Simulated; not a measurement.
Here is a calculation.

File input.yaml:

```yaml
crystal:
  lattice:
    - [4.555, 0.0, 0.0]
    - [-2.2775, 3.9447457142, 0.0]
    - [0.0, 0.0, 6.977]
  atoms:
    - { symbol: Pb, position: [0.0, 0.0, 0.0] }
    - { symbol: I, position: [0.6666666667, 0.3333333333, 0.735] }
    - { symbol: I, position: [0.3333333333, 0.6666666667, 0.265] }
hamiltonian:
  xc: pbe
  pseudopotentials: { kind: paw }
kpoints:
  mp_grid: { grid: [7, 7, 4] }
scf:
  occupations: { method: fermi_dirac, width: 0.05 }
output:
  forces: true
  stress: true
  eigenvalues: true
  write_density: true
  write_potential: true
  elf: true
  volumetric_format: npy
```

Potentials or basis: built-in PAW.

Launch:

```bash
$ dft run input.yaml --threads 2 --pin off --max-ram 5120MiB --backend cpu --events-out ev --progress --plain --runs-dir out
```

Problem. Estimate the pressure.

Solution. 1.8 GPa.

Problem. Predict the band gap on the k mesh.

Solution. 2.22 eV, direct.

Forces in eV/Å, atoms in the order of the input:
```
Pb   0.000  0.000  0.000
I    0.000  0.000 -0.172
I    0.000  0.000  0.172
```

Caveat: odd divisions of the mesh miss points on the zone boundary, where band edges often lie, so the gap on the mesh can be too wide; spin-orbit coupling is left out, which as a rule narrows the gap of such compounds by several tenths of an eV; this functional lacks dispersion, which binds the layers, so the pressure and a relaxed spacing across them are unreliable. PBE gaps usually lie below the measured ones, often by a third to a half.

Timing: the PBE single point behind this (3 atoms in its input) needed 2.6 s of wall time on 2 threads of Intel Xeon 6975P-C (Granite Rapids), with a peak memory of 0.49 GiB. The host was shared with other jobs. The program was a development build.
